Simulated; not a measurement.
# TiCl3: energies, forces and stress near the listed structure, part 2 of 2

How near equilibrium is the listed cell of TiCl3 at this level of theory?

DFT r2SCAN, scalar-relativistic, plane waves, PAW. The steps go on from the part before.

### 3 The listed cell as it stands

Contents of input.yaml:

```yaml
crystal:
  lattice:
    - [2.9989562933, -5.234171235, 0.0]
    - [2.9989562933, 5.234171235, 0.0]
    - [-0.017877073, 0.0, 6.1698947979]
  atoms:
    - { symbol: Ti, position: [0.32335174, 0.67664826, 0.0], spin: 0.85 }
    - { symbol: Ti, position: [0.67664826, 0.32335174, 0.0], spin: 0.85 }
    - { symbol: Cl, position: [0.65518537, 0.65518537, 0.21318945] }
    - { symbol: Cl, position: [0.34481463, 0.34481463, 0.78681055] }
    - { symbol: Cl, position: [0.34505549, 0.99792175, 0.23446033] }
    - { symbol: Cl, position: [0.99792175, 0.34505549, 0.23446033] }
    - { symbol: Cl, position: [0.00207825, 0.65494451, 0.76553967] }
    - { symbol: Cl, position: [0.65494451, 0.00207825, 0.76553967] }
basis:
  ecutwfc: 500
kpoints:
  mp_grid: { grid: [8, 8, 6] }
hamiltonian:
  xc: r2scan
scf:
  occupations: { method: gaussian, width: 0.01 }
output:
  forces: true
  stress: true
  eigenvalues: true
  populations: true
  write_density: true
  write_potential: true
  elf: true
  volumetric_format: npy
magnetization:
  spin_polarized: true
```

Command:

```console
$ dft run input.yaml --threads 1 --pin off --max-ram 2560MiB --backend cpu --events-out ev --progress --plain --runs-dir out
```

Output:

```text
Warning: RAYON_NUM_THREADS=1 ignored (pool sized by the plan → 1); use --threads N
Engine: dft, x86_64-unknown-linux-gnu
Pseudopotentials: kind: paw
Pseudopotential: Ti, paw, valence charge 12, recommended cutoff 500 eV (meta_gga), Ti.paw
Pseudopotential: Cl, paw, valence charge 7, recommended cutoff 500 eV (meta_gga), Cl.paw
Functional definition: r2SCAN
  parameter k0 = 0.174
  parameter k1 = 0.065
  parameter a1 = 4.9479
  exchange = r2scan_x(k0 = k0, k1 = k1, a1 = a1)
  correlation = r2scan_c
Crystal: 8 atoms, lattice volume = 193.698 Å³
Basis set: ecut = 500 eV, 4883 PW (Γ), exchange–correlation on 180×180×180 points (64 copies of the dense FFT grid, shifted against one another)
Bands: 42, of which v1, the nominal top of the filled ones, is band 33 counted from 1 (32 counted from 0)
Symmetry: 4 space group operations
Space group: C2/m (ITA 12), of the structure as read, at distance tolerance 5.8e-5 Å
Magnetic group: BNS 12.58 (UNI 65), of the structure as read, at distance tolerance 5.8e-5 Å
k-points: 114 of 384
Non-local potential: Ti, projectors of the file, l = 0: 3, l = 1: 2, l = 2: 3, l = 3: 1
Non-local potential: Cl, projectors of the file, l = 0: 2, l = 1: 2, l = 2: 2
PAW form: soft (Blöchl's): semilocal exchange-correlation on the pseudo side does not see the compensation charge
PAW frozen core: Ti, regenerated for the run's functional (the file was generated under x = pbe(κ = 0.804, μ = 0.2195149727645171), c = pbe(β = 0.06672455060314922))
PAW frozen core: Cl, regenerated for the run's functional (the file was generated under x = pbe(κ = 0.804, μ = 0.2195149727645171), c = pbe(β = 0.06672455060314922))
PAW one-centre angular grid: Ti, 590 points (default); XC on 160 Gauss nodes
PAW one-centre angular grid: Cl, 302 points (default); XC on 160 Gauss nodes
Initial density: superposition of atomic densities (chi_scale 0.1, normalization cell, long waves kept (reshape's long-wave potential 0.13 eV rms))
Starting moments: Σ|m| = 1.7 μB on 2 of 8 sites
Initial wavefunctions: pseudopotential atomic-orbital guess
Functional: x = r2scan, c = r2scan; τ floored in thin density (d = 2e-4 eV/Å³)
SCF iter   1: F=—  HF=-11528.021617 eV  |F-HF|=—  |Δ(HF+E_count)|=         —  Δρ=4.17e-2 (↑4.17e-2 ↓2.99e-2)  dr2=2.44e1  dr2_τ=1.14e-1  dr2_m=1.73e-1  M=2.000 μB ∫|m|=2.175 μB  β_m=1.00  ethr=3.10e-3  ⟨swp⟩=8.1  Hψ=42656  notcnv=0
Mixer restart at iter 1: flushing history
preconditioner: auto → Kerker (q_TF=auto, 2.280 Å⁻¹)  [metal: Δε(μ)=0.001 eV  Ē_g=7.758 eV  σ=0.010 eV  W_gap=0.06  n_scr=28 (ndim 8)  ℏωp=18.9 eV  f_vac=0.058  D(μ)=7.15/eV (n_scr^D=58)]
spin=Collinear: Kerker preconditioning applied to the charge; magnetization (m = ρ↑ − ρ↓) channel mixes plain (no charge-response kernel on spin).
SCF iter   2: F=—  HF=-11527.025441 eV  |F-HF|=—  |Δ(HF+E_count)|=   9.96e-1  Δρ=2.10e-2 (↑2.05e-2 ↓2.10e-2)  dr2=1.07e1  dr2_τ=1.64e-2  dr2_m=1.67e-2  M=2.000 μB ∫|m|=2.225 μB  β_m=1.00  ethr=3.10e-3  ⟨swp⟩=3.0  Hψ=20922  notcnv=0  defer=798  κ⁻¹=1.0e0(r=1)
SCF iter   3: F=—  HF=-11525.176715 eV  |F-HF|=—  |Δ(HF+E_count)|=    1.85e0  Δρ=9.45e-3 (↑8.89e-3 ↓9.45e-3)  dr2=1.76e0  dr2_τ=5.39e-3  dr2_m=1.43e-2  M=2.000 μB ∫|m|=2.237 μB  β_m=1.00  ethr=3.10e-3  ⟨swp⟩=3.1  Hψ=19907  notcnv=0  defer=851  κ⁻¹=3.3e-2(r=2)
SCF iter   4: F=—  HF=-11525.020014 eV  |F-HF|=—  |Δ(HF+E_count)|=   1.57e-1  Δρ=7.55e-3 (↑6.29e-3 ↓7.55e-3)  dr2=6.83e-1  dr2_τ=3.02e-3  dr2_m=1.60e-3  M=2.000 μB ∫|m|=2.248 μB  β_m=1.00  ethr=2.67e-3  ⟨swp⟩=2.3  Hψ=13908  notcnv=0  defer=1036  κ⁻¹=1.1e-2(r=3)
SCF iter   5: F=—  HF=-11525.146092 eV  |F-HF|=—  |Δ(HF+E_count)|=   1.26e-1  Δρ=3.44e-3 (↑3.44e-3 ↓3.42e-3)  dr2=1.58e-1  dr2_τ=7.10e-4  dr2_m=3.81e-3  M=2.000 μB ∫|m|=2.263 μB  β_m=1.00  ethr=1.03e-3  ⟨swp⟩=2.4  Hψ=17802  notcnv=0  defer=1036  κ⁻¹=2.4e-3(r=4)
SCF iter   6: F=—  HF=-11525.153348 eV  |F-HF|=—  |Δ(HF+E_count)|=         —  Δρ=2.62e-3 (↑2.55e-3 ↓2.62e-3)  dr2=5.87e-2  dr2_τ=5.37e-4  dr2_m=1.23e-4  M=2.000 μB ∫|m|=2.241 μB  β_m=1.00  ethr=2.39e-4  ⟨swp⟩=3.4  Hψ=18647  notcnv=0  defer=1039
Mixer restart at iter 6: flushing history
SCF iter   7: F=—  HF=-11525.158259 eV  |F-HF|=—  |Δ(HF+E_count)|=   4.91e-3  Δρ=1.95e-3 (↑1.90e-3 ↓1.95e-3)  dr2=4.43e-2  dr2_τ=2.70e-4  dr2_m=2.12e-5  M=2.000 μB ∫|m|=2.234 μB  β_m=1.00  ethr=8.89e-5  ⟨swp⟩=2.0  Hψ=10589  notcnv=0  defer=1039  κ⁻¹=1.0e0(r=1)
SCF iter   8: F=—  HF=-11525.171987 eV  |F-HF|=—  |Δ(HF+E_count)|=   1.37e-2  Δρ=8.13e-4 (↑7.69e-4 ↓8.13e-4)  dr2=2.05e-2  dr2_τ=3.60e-5  dr2_m=3.69e-5  M=2.000 μB ∫|m|=2.224 μB  β_m=1.00  ethr=6.71e-5  ⟨swp⟩=2.0  Hψ=17661  notcnv=0  defer=1039  κ⁻¹=3.7e-3(r=2)
SCF iter   9: F=—  HF=-11525.172188 eV  |F-HF|=—  |Δ(HF+E_count)|=   2.01e-4  Δρ=5.55e-4 (↑3.62e-4 ↓5.55e-4)  dr2=5.95e-3  dr2_τ=2.21e-5  dr2_m=1.04e-4  M=2.000 μB ∫|m|=2.246 μB  β_m=1.00  ethr=3.11e-5  ⟨swp⟩=2.4  Hψ=15195  notcnv=0  defer=1039  κ⁻¹=1.1e-3(r=3)
SCF iter  10: F=—  HF=-11525.171564 eV  |F-HF|=—  |Δ(HF+E_count)|=   6.24e-4  Δρ=3.40e-4 (↑2.85e-4 ↓3.40e-4)  dr2=1.31e-3  dr2_τ=1.30e-5  dr2_m=2.26e-5  M=2.000 μB ∫|m|=2.238 μB  β_m=1.00  ethr=9.01e-6  ⟨swp⟩=2.6  Hψ=14893  notcnv=0  defer=1039  κ⁻¹=1.1e-3(r=4)
SCF iter  11: F=—  HF=-11525.171832 eV  |F-HF|=—  |Δ(HF+E_count)|=   2.68e-4  Δρ=2.00e-4 (↑2.00e-4 ↓1.93e-4)  dr2=2.66e-4  dr2_τ=3.64e-6  dr2_m=1.41e-6  M=2.000 μB ∫|m|=2.230 μB  β_m=1.00  ethr=1.99e-6  ⟨swp⟩=2.0  Hψ=14932  notcnv=0  defer=1039  κ⁻¹=1.1e-3(r=5)
SCF iter  12: F=—  HF=-11525.172106 eV  |F-HF|=—  |Δ(HF+E_count)|=   2.74e-4  Δρ=1.52e-4 (↑1.52e-4 ↓1.31e-4)  dr2=1.61e-4  dr2_τ=1.64e-6  dr2_m=1.09e-6  M=2.000 μB ∫|m|=2.231 μB  β_m=1.00  ethr=4.03e-7  ⟨swp⟩=1.0  Hψ=9576  notcnv=0  defer=1039  κ⁻¹=6.5e-4(r=6)
SCF iter  13: F=—  HF=-11525.172331 eV  |F-HF|=—  |Δ(HF+E_count)|=   2.25e-4  Δρ=5.53e-5 (↑5.53e-5 ↓5.26e-5)  dr2=3.45e-5  dr2_τ=1.63e-7  dr2_m=9.21e-7  M=2.000 μB ∫|m|=2.231 μB  β_m=1.00  ethr=2.44e-7  ⟨swp⟩=2.0  Hψ=14546  notcnv=0  defer=1039  κ⁻¹=6.5e-5(r=7)
SCF iter  14: F=—  HF=-11525.172342 eV  |F-HF|=—  |Δ(HF+E_count)|=   1.07e-5  Δρ=3.58e-5 (↑3.58e-5 ↓3.48e-5)  dr2=1.70e-5  dr2_τ=7.49e-8  dr2_m=9.66e-8  M=2.000 μB ∫|m|=2.229 μB  β_m=1.00  ethr=5.22e-8  ⟨swp⟩=2.0  Hψ=13841  notcnv=0  defer=1039  κ⁻¹=1.9e-5(r=8)
SCF iter  15: F=—  HF=-11525.172354 eV  |F-HF|=—  |Δ(HF+E_count)|=   1.20e-5  Δρ=2.03e-5 (↑2.03e-5 ↓1.58e-5)  dr2=3.01e-6  dr2_τ=3.76e-8  dr2_m=2.60e-7  M=2.000 μB ∫|m|=2.229 μB  β_m=1.00  ethr=2.58e-8  ⟨swp⟩=2.1  Hψ=15510  notcnv=0  defer=1039  κ⁻¹=1.2e-5(r=8)
SCF iter  16: F=—  HF=-11525.172355 eV  |F-HF|=—  |Δ(HF+E_count)|=   1.57e-6  Δρ=1.13e-5 (↑1.08e-5 ↓1.13e-5)  dr2=6.62e-7  dr2_τ=9.50e-9  dr2_m=1.17e-8  M=2.000 μB ∫|m|=2.229 μB  β_m=1.00  ethr=4.56e-9  ⟨swp⟩=2.0  Hψ=15276  notcnv=0  defer=1039  κ⁻¹=2.0e-5(r=8)
SCF iter  17: F=—  HF=-11525.172355 eV  |F-HF|=—  |Δ(HF+E_count)|=   1.80e-7  Δρ=6.77e-6 (↑6.77e-6 ↓6.71e-6)  dr2=2.07e-7  dr2_τ=3.57e-9  dr2_m=5.10e-9  M=2.000 μB ∫|m|=2.230 μB  β_m=1.00  ethr=1.00e-9  ⟨swp⟩=2.5  Hψ=16302  notcnv=0  defer=1039  κ⁻¹=1.4e-5(r=8)
SCF iter  18: F=-11525.172355 eV  HF=-11525.172355 eV  |F-HF|=2.29e-8  |Δ(HF+E_count)|=   1.12e-7  Δρ=2.89e-6 (↑2.89e-6 ↓1.91e-6)  dr2=3.29e-8  dr2_τ=5.91e-10  dr2_m=2.92e-9  M=2.000 μB ∫|m|=2.230 μB  ethr=1.52e-10  ⟨swp⟩=13.0  Hψ=67741  notcnv=0
SCF 1 converged in 18 iterations: F = -11525.172355 eV  dr2 = 3.29e-8
Symmetry: 2 space group operations
k-points: 114 of 384 (time reversal used)
Initial density: read from a saved state, or passed on in memory by an earlier SCF of this step, an earlier step, the calling program or the single point that the run made first
Starting moments: Σ|m| = 1.7 μB on 2 of 8 sites; this step starts from the density that it was given
Initial wavefunctions: those read from a saved state, or passed on in memory by an earlier step or the calling program
iter 1 solved again at ethr=4.99e-11 eV; its pass at ethr=1.52e-6 eV (dr2=3.29e-8 eV) is discarded
SCF iter   1: F=—  HF=-11525.172355 eV  |F-HF|=—  |Δ(HF+E_count)|=         —  Δρ=2.89e-6 (↑2.89e-6 ↓1.91e-6)  dr2=3.29e-8  dr2_τ=5.91e-10  dr2_m=2.92e-9  M=2.000 μB ∫|m|=2.230 μB  ethr=4.99e-11  ⟨swp⟩=1.0  Hψ=45293  notcnv=0
preconditioner: auto → Resta (q_TF=auto, 2.280 Å⁻¹)  ε∞=5.5  [insulator: Δε(μ)=0.091 eV  Ē_g=8.926 eV  σ=0.010 eV  W_gap=1.00  n_scr=28 (ndim 8)  ℏωp=18.9 eV  f_vac=0.106  D(μ)=0.00/eV (n_scr^D=0)  ε∞_Penn≈5.5]
spin=Collinear: Resta preconditioning applied to the charge; magnetization (m = ρ↑ − ρ↓) channel mixes plain (no charge-response kernel on spin).
SCF iter   2: F=-11525.172355 eV  HF=-11525.172355 eV  |F-HF|=8.19e-8  |Δ(HF+E_count)|=   5.16e-8  Δρ=2.69e-6 (↑2.69e-6 ↓2.28e-6)  dr2=9.15e-8  dr2_τ=8.64e-10  dr2_m=9.13e-10  M=2.000 μB ∫|m|=2.230 μB  ethr=4.99e-11  ⟨swp⟩=1.0  Hψ=33328  notcnv=0
SCF 2 converged in 2 iterations: F = -11525.172355 eV  dr2 = 9.15e-8
WARN: the run takes no state from an SCF along what the orbitals of the run's state read of its open shells (or to have them read: on a GPU, or by another smearing), with 2 of the crystal's symmetry operations given up: the memory left no room for the minimisation of its SCF, so that no field was tried
this state was not tested for a lower state beside it, because the mixer in use, unlike msr1, does not test its closes by its own steps (another_mixer; see scf.mixing.algorithm and scf.lower_state_search)
SCF converged after 18 iterations
Magnetization: 2.0000 μB (34.0000 up, 32.0000 down)
Absolute magnetization: 2.2221 μB (∫|ρ↑−ρ↓|, with the PAW one-centre terms)
Spin contamination: 0.0176 ħ² per cell (⟨S²⟩ above its minimum at these occupations)
Per-site moments (μB) at R_I (Å): [(0.7720702635814981, 0.976207171091438), (0.7720702635814981, 0.976207171091438), (-0.005125419018910291, 1.011175695350985), (-0.005125419018910377, 1.0111756953509847), (-0.0004598734167512135, 0.976207171091438), (-0.00045987341675131414, 0.976207171091438), (-0.0004598734167511787, 0.976207171091438), (-0.0004598734167511346, 0.976207171091438)]
Free energy (F): -11525.172355 eV
Harris-Foulkes:  -11525.172355 eV  (|F-HF|=2.29e-8)
Internal energy: -11525.172355 eV  (E = F + TS)
E sigma→0 (E₀):  -11525.172355 eV
Fermi energy:    4.842978 eV
--- Per-component energies (eV) ---
  E_band       = -711.129543
  E_kinetic    = 1506.178510
  E_local      = -4846.767110  (includes V_loc(G=0)·N_el)
  E_nonlocal   = 184.763903
  E_hartree    = 1893.214872
  E_xc         = -810.359701
  E_vxc        = -1072.801700  (∫ρ·V_xc dr)
  E_paw        = -6111.295941  (= ΣΔE_a)
  E_vpaw       = -329.255670  (= ΣTr[D̂ρ^β])
  E_aug_tail   = 0.000407  (compensation charges beyond the density's cutoff)
  E_vtau       = 60.318219  (kinetic-family band-sum trace: ∫τ·v_τ [+ j·A + Jᵃ·Aᵃ] dr)
  E_ewald      = -3339.581940
  E_core_change = -1.325355  (= ΣΔE_core)
  E_smearing   = -0.000000  (= −TS)
  E_closure    = 0.000000  (closes the sum)
  Σ components = -11525.172355   (vs F -11525.172355, Δ=0.00e0)
--- Forces (eV/Å), atoms counted from 1 ---
  atom   1  Ti     0.00000000     0.00721470     0.00000000
  atom   2  Ti     0.00000000    -0.00721470     0.00000000
  atom   3  Cl     0.01152622     0.00000000     0.00013945
  atom   4  Cl    -0.01152622     0.00000000    -0.00013945
  atom   5  Cl    -0.00033929     0.00249568    -0.02276793
  atom   6  Cl    -0.00033929    -0.00249568    -0.02276793
  atom   7  Cl     0.00033929     0.00249568     0.02276793
  atom   8  Cl     0.00033929    -0.00249568     0.02276793
  max |Σ_I F_I| component: 3.47e-18 eV/Å
--- Stress (GPa, compression-positive) ---
       -0.023151       0.000000       0.043335
        0.000000      -0.066861       0.000000
        0.043326       0.000000      -0.127316
  P = ⅓ Tr σ = -0.0724 GPa (-0.724 kbar)
--- Band table (eV; the first three rows and the last of 228) ---
  k-point 0 ↑: bands = ["-56.1484", "-56.1403", "-31.4122", "-31.3586", "-31.3561", "-31.3243", "-31.3212", "-31.3210", "-12.5443", "-11.8031", "-11.6491", "-11.6284", "-11.4558", "-11.3949", "-1.4144", "-1.3044", "-0.6847", "-0.6551", "-0.5418", "-0.4660", "-0.1935", "0.0058", "0.1031", "0.1696", "0.3863", "0.4952", "1.0300", "1.4251", "1.6713", "1.8327", "1.9509", "2.1118", "4.5350", "4.6042", "5.0597", "5.1785", "5.4081", "5.4652", "6.7990", "7.0006", "7.1212", "7.3747"]
  k-point 1 ↑: bands = ["-56.1484", "-56.1403", "-31.4122", "-31.3586", "-31.3561", "-31.3243", "-31.3212", "-31.3210", "-12.5229", "-11.8291", "-11.6539", "-11.6234", "-11.4530", "-11.3993", "-1.3000", "-1.2741", "-0.7116", "-0.6746", "-0.5746", "-0.5064", "-0.1770", "-0.0200", "0.1363", "0.2013", "0.3714", "0.4772", "0.9858", "1.5029", "1.6385", "1.7367", "1.9426", "2.1035", "4.5267", "4.6278", "5.0570", "5.1555", "5.3912", "5.4792", "6.8464", "7.0294", "7.1485", "7.4304"]
  k-point 2 ↑: bands = ["-56.1484", "-56.1403", "-31.4122", "-31.3586", "-31.3561", "-31.3243", "-31.3212", "-31.3210", "-12.4743", "-11.8868", "-11.6604", "-11.6165", "-11.4473", "-11.4082", "-1.2061", "-1.0197", "-0.7493", "-0.6954", "-0.6460", "-0.5946", "-0.2063", "-0.0281", "0.2156", "0.2638", "0.3555", "0.3954", "0.8912", "1.2566", "1.6501", "1.8609", "1.9237", "2.0862", "4.5106", "4.6599", "5.0501", "5.1105", "5.3576", "5.5042", "6.9453", "7.0884", "7.2039", "7.5495"]
  k-point 113 ↓: bands = ["-55.0685", "-55.0624", "-30.5226", "-30.4855", "-30.3797", "-30.3686", "-29.8911", "-29.8575", "-12.1215", "-11.8074", "-11.7986", "-11.6967", "-11.6756", "-11.4301", "-1.3428", "-0.8361", "-0.8212", "-0.7031", "-0.5174", "-0.0466", "0.0831", "0.1982", "0.4007", "0.4130", "0.6264", "0.9737", "1.0498", "1.1976", "1.3249", "1.7388", "1.7459", "1.7738", "5.6473", "5.9524", "6.3179", "6.3471", "6.5938", "6.8683", "7.1903", "7.2593", "7.6809", "7.9460"]
--- Löwdin populations: 8 sites ---
  site symbol       q [e]    m [muB]
     0     Ti     10.9651     1.0067
     1     Ti     10.9651     1.0067
     2     Cl      7.3334    -0.0104
     3     Cl      7.3334    -0.0104
     4     Cl      7.2783    -0.0069
     5     Cl      7.2783    -0.0069
     6     Cl      7.2783    -0.0069
     7     Cl      7.2783    -0.0069
  spilling = 0.004390 (of n_electrons = 66.000000)
```

Wall time 5.3 min (1 thread of Intel Xeon 6975P-C (Granite Rapids), shared host); peak memory 2.1 GiB.

Site by site:

```tsv
atom	moment in the atom's sphere (μB)	Löwdin electrons
Ti1	0.77	10.97
Ti2	0.77	10.97
Cl3	-0.01	7.33
Cl4	-0.01	7.33
Cl5	0.00	7.28
Cl6	0.00	7.28
Cl7	0.00	7.28
Cl8	0.00	7.28
```

The Löwdin counts miss 0.29 of the 66 electrons, which the atomic orbitals do not span, so they are no charges.

Axes a, b and c in the maps are those of this run's conventional cell (a, b, c = 5.998, 10.468, 6.170 Å).

Density in a lattice plane of the grid's cell (edges 6.00 and 6.17 Å, at 0.174 of the third edge), which holds Ti and Cl.

Values in e/Å³, 12 rows by 12 columns:
```
 0.17  0.06  0.05  0.07  0.17  1.78  4.92  1.87  0.34  0.56  0.74  0.48
 0.38  0.08  0.04  0.07  0.11  0.17  0.27  0.25  0.56  1.59  1.53  1.47
 0.44  0.07  0.03  0.06  0.09  0.08  0.07  0.13  0.61  1.64  0.03  1.62
 0.22  0.04  0.02  0.04  0.05  0.04  0.03  0.06  0.29  1.12  1.60  0.98
 0.06  0.02  0.01  0.02  0.02  0.01  0.01  0.02  0.07  0.22  0.32  0.19
 0.02  0.03  0.04  0.03  0.02  0.01  0.01  0.01  0.02  0.03  0.04  0.03
 0.06  0.19  0.32  0.22  0.07  0.02  0.01  0.01  0.02  0.02  0.01  0.02
 0.22  0.98  1.60  1.12  0.29  0.06  0.03  0.04  0.05  0.04  0.02  0.04
 0.44  1.62  0.03  1.64  0.61  0.13  0.07  0.08  0.09  0.06  0.03  0.07
 0.38  1.47  1.53  1.59  0.56  0.25  0.27  0.17  0.11  0.07  0.04  0.08
 0.17  0.48  0.74  0.56  0.34  1.87  4.92  1.78  0.17  0.07  0.05  0.06
 0.09  0.11  0.14  0.14  0.30  5.25 10.01  5.25  0.30  0.14  0.14  0.11
```
Columns run along the first of these edges and rows up along the second, over one cell in 12 and 12 even steps from the bottom left corner. Atoms in the plane (fractional): Ti at (0.50, 0.00), Cl at (0.17, 0.23), Cl at (0.83, 0.77).

ELF in the same plane.

Ten even steps from ' ' (0.00) to '@' (0.90):
```
::      ..        ==**++--++**--  --**######**==
**::              ..--**##**--..--##%%@@@@@@@@%%
%%++..                ..::::..--##@@@@%%%%@@@@@@
%%**::        ......        ::**@@@@%%++==**@@@@
%%**..        ........      --##@@@@%%++--**%%@@
%%++..          ..          ::**%%@@@@%%%%@@@@@@
##--                        ..++%%@@@@@@@@@@@@@@
==..                          --**%%@@@@@@@@%%##
                                ::==**######++--
      ..::..                          ..::..    
  --++######**==::                              
==##%%@@@@@@@@%%**--                          ..
##@@@@@@@@@@@@@@%%++..                        --
%%@@@@@@%%%%@@@@%%**::          ..          ..++
%%@@%%**--++%%@@@@##--      ........        ..**
%%@@@@**==++%%@@@@**::        ......        ::**
%%@@@@@@%%%%@@@@##--..::::..                ..++
**%%@@@@@@@@%%##--..--**##**--..              ::
::==**######**--  --**++--++**==        ..      
    ::------::  ..++**::  ::**++..  ::------::  
```
Columns run along the first of these edges and rows up along the second, over one cell in 24 and 20 even steps from the bottom left corner. Atoms in the plane (fractional): Ti at (0.50, 0.00), Cl at (0.17, 0.23), Cl at (0.83, 0.77).

Both are smooth fields of the valence electrons: close to the nuclei they are not physical.

Spin density (up less down) in a lattice plane of the grid's cell (edges 6.00 and 6.17 Å, at 0.174 of the third edge), which holds Ti and Cl.

Values in e/Å³, 12 rows by 12 columns:
```
 0.00  0.01  0.00  0.01  0.03  0.04  0.41  0.10  0.00  0.00 -0.01  0.00
 0.00  0.00  0.00  0.00  0.00  0.01  0.07  0.05  0.01  0.00 -0.01  0.00
 0.00  0.00  0.00  0.00  0.00  0.00  0.01  0.01  0.00 -0.01  0.01 -0.01
 0.00  0.00  0.00  0.00  0.00  0.00  0.00  0.00  0.00  0.00  0.02  0.00
 0.00  0.00  0.00  0.00  0.00  0.00  0.00  0.00  0.00  0.00  0.01  0.00
 0.00  0.00  0.00  0.00  0.00  0.00  0.00  0.00  0.00  0.00  0.00  0.00
 0.00  0.00  0.01  0.00  0.00  0.00  0.00  0.00  0.00  0.00  0.00  0.00
 0.00  0.00  0.02  0.00  0.00  0.00  0.00  0.00  0.00  0.00  0.00  0.00
 0.00 -0.01  0.01 -0.01  0.00  0.01  0.01  0.00  0.00  0.00  0.00  0.00
 0.00  0.00 -0.01  0.00  0.01  0.05  0.07  0.01  0.00  0.00  0.00  0.00
 0.00  0.00 -0.01  0.00  0.00  0.10  0.41  0.04  0.03  0.01  0.00  0.01
 0.00  0.00  0.00  0.01  0.06  0.43  0.80  0.43  0.06  0.01  0.00  0.00
```
Columns run along the first of these edges and rows up along the second, over one cell in 12 and 12 even steps from the bottom left corner. Atoms in the plane (fractional): Ti at (0.50, 0.00), Cl at (0.17, 0.23), Cl at (0.83, 0.77).

Maxima of ELF outside the ion cores: 0.90 beside Cl, off the lines to its neighbours, 0.8 Å from Cl; 0.90 in the shell around Cl, 0.8 Å from Cl.

### 4 Summary of results

This closing draws on all 2 parts.

```
step         case  energy (meV/atom)  pressure (GPa)  largest force (eV/Å)  gap on the mesh (eV)
      listed cell                  0            -0.1                  0.02                  0.09
```

Energies are counted from the listed cell, with the smearing taken to zero. 

In words: At the listed geometry the pressure is -0.1 GPa and the largest force 0.02 eV/Å: close to this functional's equilibrium.
